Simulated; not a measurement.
Input and command of a calculation (plane waves; scalar-relativistic PAW potentials unless the input names others):

```yaml
crystal:
  lattice:
    - [0.0, 3.08609356, 3.08609356]
    - [3.08609356, 0.0, 3.08609356]
    - [3.08609356, 3.08609356, 0.0]
  atoms:
    - { symbol: Ca, position: [0.0, 0.0, 0.0] }
    - { symbol: Se, position: [0.5, 0.5, 0.5] }
basis:
  ecutwfc: 420
kpoints:
  mp_grid: { grid: [8, 8, 8] }
hamiltonian:
  xc: pbesol
scf:
  occupations: { method: gaussian, width: 0.02 }
  mixing_beta: 60
  max_iter: 75
output:
  forces: true
  eigenvalues: true
  stress: true
```

```bash
dft run input.yaml --threads 1 --pin off --max-ram 1331MiB --backend cpu --events-out ev --progress --plain --runs-dir out
```

What is wrong with this input?

The program refuses it, because of a keyword of another program (scf.mixing_beta: not typed → 60). Without that key it is accepted.

Abridged log:
```
Error: YAML parse error: error: line 17 column 3: unknown field `mixing_beta`, expected one of max_iter, algorithm, n_extra_bands, self_checks, convergence, lower_state_search, omitted_lower_state_checks, lower_solution_reach, mixing, occupations, eigensolver, initial_density, exx
  --> <input>:17:3
   |
15 | scf:
16 |   occupations: { method: gaussian, width: 0.02 }
17 |   mixing_beta: 60
   |   ^ unknown field `mixing_beta`, expected one of max_iter, algorithm, n_extra_bands, self_checks, convergence, lower_state_search, omitted_lower_state_checks, lower_solution_reach, mixing, occupations, eigensolver, initial_density, exx
18 |   max_iter: 75
19 | output:
   |
```